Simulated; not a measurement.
Bulk crystal (ScCu) after relaxation:

```
CELL_PARAMETERS angstrom
3.25868 0.00000 0.00000
0.00000 3.25868 0.00000
0.00000 0.00000 3.25868
ATOMIC_POSITIONS crystal
Sc 0.50000 0.50000 0.50000
Cu 0.00000 0.00000 0.00000
```

Miller indices refer to the conventional cell of Pm-3m (No. 221), a = 3.259 Å, b = 3.259 Å, c = 3.259 Å, α = 90.00°, β = 90.00°, γ = 90.00°.

Consider the (100) slab of 8 planes, 11.4 Å thick with 15 Å of vacuum as cut; outer planes Cu (top) and Sc (bottom), all atoms relaxed.

Theory: DFT PBE, scalar-relativistic, plane waves, PAW. Plane waves to 420 eV, a k mesh through Γ of 11×11×1 on the computed 8-atom cell and Gaussian smearing (0.10 eV); no spin polarisation. A dipole correction removes the field between periodic images along c.

Problem. Give the surface energy (mean of both faces).

Solution. 1.55 J/m².

Problem. Give the work function.

Solution. 4.22 eV (top), 3.38 eV (bottom).

Problem. Give the dipole of the slab along +c, per cell.

Solution. -0.05 e·Å.

Problem. The top two planes lie 1.629 Å apart in the bulk. How does relaxation change this?

Solution. The spacing becomes 1.502 Å (-7.8 %).

In some of the runs charge leaks into the vacuum, so their work functions can be off.

Wall-clock times, where recorded: PBE cell relaxation (2 atoms), 23 s on one thread of Arm Neoverse V1; PBE single point (2 runs, 2 to 8 atoms), 3.3 to 84 s each on one thread (processor not recorded); PBE relaxation (8 atoms), 8.4 min on one thread (processor not recorded). The times give a sense of scale, and aren't a controlled comparison. Some hosts were shared, and the program was a development build.
